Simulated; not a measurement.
## Cu3Pt: the effect of functional

Crystal: Cu3Pt.

```
CELL_PARAMETERS angstrom
3.65986 0.00000 0.00000
0.00000 3.65986 0.00000
0.00000 0.00000 3.65986
ATOMIC_POSITIONS crystal
Pt 0.00000 0.00000 0.00000
Cu 0.50000 0.50000 0.00000
Cu 0.50000 0.00000 0.50000
Cu 0.00000 0.50000 0.50000
```

The cell isn't the ideal one: volume scaled by 0.96.

Alike in all runs:

```yaml
Program: an electronic-structure code
Task: single point
Potentials_or_basis: built-in PAW
k_mesh: 7 × 7 × 7
Occupations: fermi-dirac, width 0.05 eV
Spin: no spin polarisation
```

**Question.** One run gave: pressure 4.3 GPa. Which functional did it use?
A. LDA
B. r2SCAN
C. PBEsol

**Answer.** B.

| functional | cutoff | pressure (GPa) |
| --- | --- | --- |
| LDA | 420 eV (not typed: the program's choice for these potentials) | -4.9 |
| PBEsol | 420 eV (not typed: the program's choice for these potentials) | 1.4 |
| r2SCAN | 500 eV (not typed: the program's choice for these potentials) | 4.3 |

Caveats: the PAW data sets come from PBE, with cores solved anew for the run's functional, which leaves a small shift of forces and pressure.

Wall-clock times with 4 atoms in the input: LDA single point, 3.6 s; PBEsol single point, 4.3 s; r2SCAN single point, 7.7 s. They ran on one thread of Intel Xeon at 2.3 GHz. Each time covers all that its run computed. The hosts were shared with other jobs. The program was a development build.
